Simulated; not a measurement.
**Pb: the effect of target pressure**

The system is Pb.

```
Pb
1.0
    -1.97966    1.97966    1.97966
     1.97966   -1.97966    1.97966
     1.97966    1.97966   -1.97966
Pb
1
Direct
  0.00000 0.00000 0.00000
```

This isn't the form of Pb at room conditions, which is fcc.

Alike in all runs:

| Quantity | Value |
| --- | --- |
| Program | unnamed code |
| Task | relaxation of cell and atoms |
| Functional | PBEsol |
| Potentials or basis | built-in PAW |
| Cutoff | 420 eV (not typed: the program's choice for these potentials) |
| k mesh | 9 × 9 × 9 |
| Occupations | fermi-dirac, width 0.05 eV |
| Spin | no spin polarisation |

Each run relaxes the cell or the atoms first.

| target pressure | relaxed volume (Å³/atom) |
| --- | --- |
| 0 GPa | 29.65 |
| 2 GPa | 28.55 |
| 5 GPa | 27.24 |
| 10 GPa | 25.66 |
| 20 GPa | ? |
| 30 GPa | 22.04 |

**Question.** What does the run with target pressure 20 GPa give?

**Answer.** Relaxed volume 23.52 Å³/atom.

Worked out: In Murnaghan's law V^(-B') rises as a straight line in P. The other rows fit best with B' = 4.4, V0 = 29.65 Å³/atom and B0 = 49 GPa, which gives 23.48 Å³/atom at 20 GPa, against the run's 23.52.

Caveats: the plane-wave basis is chosen anew once the cell has moved, so the energies of steps on either side of that aren't comparable; the PAW data sets come from PBE, with cores solved anew for the run's functional, which leaves a small shift of forces and pressure; the volume moved by over 15 % (some runs).

Cost: 6 timed runs behind this (PBEsol cell relaxation) took 3.6 to 6.1 s of wall time each (median 5.6 s), on 2 threads of AMD EPYC 7R43 (Zen 3). Launch command: `dft run input.yaml --threads 2 --pin off --max-ram 5632MiB --backend cpu --events-out ev --progress --plain --runs-dir out`. The hosts were shared, so the times are rough. The program was a development build.
